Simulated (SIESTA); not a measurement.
## BaF2: equation of state with PBEsol

The system is BaF2.

```
Ba F
1.0
     4.45539    0.00000    0.00000
    -2.22770    3.85848    0.00000
     0.00000    0.00000    6.21667
Ba F
2 4
Cartesian
  2.2277 1.2862 4.6625
  0.0000 2.5723 1.5542
  0.0000 2.5723 4.6625
  2.2277 1.2862 1.5542
  0.0000 0.0000 0.0000
  0.0000 0.0000 3.1083
```

The cell comes from a database or a generator and needn't be the stable form of this composition.

```yaml
Program: SIESTA 5.4.2
Task: equation of state
Functional: PBEsol
Potentials_or_basis: PseudoDojo 0.4 standard (PBEsol files)
Basis: DZP (energy shift 0.003 Ry; two zetas on semicore shells; d shell added on Ba)
Grid_cutoff: 800 Ry
Energy_shift: 0.003 Ry
k_mesh: 5 × 5 × 4
Occupations: fermi-dirac, width 0.05 eV
Spin: no spin polarisation
```

The equilibrium volume is 16.62 Å³/atom (rough: see the caveat). The bulk modulus at fixed shape and positions is 76 GPa (rough).

Energy against volume, from the lowest point:
```csv
volume (Å³/atom),energy (meV/atom)
16.743,0.00
17.099,2.88
17.456,8.83
17.812,17.43
18.168,28.30
18.524,41.20
18.881,55.89
```

All runs of the series together: 8.3 min on 1 thread of Arm Neoverse V2, on a shared host.

Caveat: this set's barium file shifts pressures by up to 1 GPa against other sets; the minimum lies near or beyond the end of the volumes run; the cell was scaled at fixed shape and fractional positions, which overstates the stiffness of a crystal with free parameters, most of all of layers and chains; the basis of atomic orbitals isn't converged, which shifts pressures, moduli and gaps. The run has no spin-orbit coupling, so splittings on Ba are missing.
